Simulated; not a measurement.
## NiI2: the effect of exx share

The system is NiI2.

```
I Ni
1.0
     1.94600    1.12352    6.54467
    -1.94600    1.12352    6.54467
     0.00000   -2.24705    6.54467
I Ni
2 1
Cartesian
  0.0000 0.0000 14.7255
  0.0000 0.0000 4.9085
  0.0000 0.0000 0.0000
```

Alike in all runs:

* Program: an electronic-structure code
* Task: single point
* Functional: r2SCAN0 form with a typed share of exact exchange
* Potentials or basis: built-in PAW
* Cutoff: 500 eV (not typed: the program's choice for these potentials)
* k mesh: 5 × 5 × 5
* Occupations: fermi-dirac, width 0.05 eV
* Spin: collinear spin, ferromagnetic start
* Starting moments: [0.0, 0.0, 1.0] μB
* Share of exact exchange: 0.5

Problem. One run gave: gap on the mesh 0.81 eV; pressure 0.2 GPa; largest force 0.77 eV/Å. Which exx share did it use?
A. 0.5
B. 0.1
C. 0.15
D. 0
E. 0.35

Solution. D.

```tsv
exx share	functional	gap on the mesh (eV)	pressure (GPa)	largest force (eV/Å)
0	r2SCAN0 form with a typed share of exact exchange	0.81	0.2	0.77
0.1	r2SCAN0 form with a typed share of exact exchange	1.81	0.5	0.72
0.15	r2SCAN0 form with a typed share of exact exchange	2.33	0.7	0.70
0.25	r2SCAN0	3.39	1.0	0.64
0.35	r2SCAN0 form with a typed share of exact exchange	4.47	1.3	0.59
0.5	r2SCAN0 form with a typed share of exact exchange	5.90	1.7	0.52
```

Caveats: the magnetic or orbital state may not be the lowest; odd divisions of the mesh miss points on the zone boundary, where band edges often lie, so the gap on the mesh can be too wide; spin-orbit coupling is left out, which moves the levels of the heavy elements; the PAW data sets come from PBE, with cores solved anew for the run's functional, which leaves a small shift of forces and pressure; the thresholds are loose for stress (some runs).

A k mesh can miss the band edges.

Time and hardware: 6 timed runs behind this (inputs of 3 atoms) took 19 s to 4.4 min of wall time each (median 3.4 min), on 2 threads of Arm Neoverse V2. Among them: r2SCAN0 single point, 4 min. Launch command: `dft run input.yaml --threads 2 --pin off --max-ram 5632MiB --backend cpu --events-out ev --progress --plain --runs-dir out`. The hosts were shared, so the times are rough. The program was a development build.
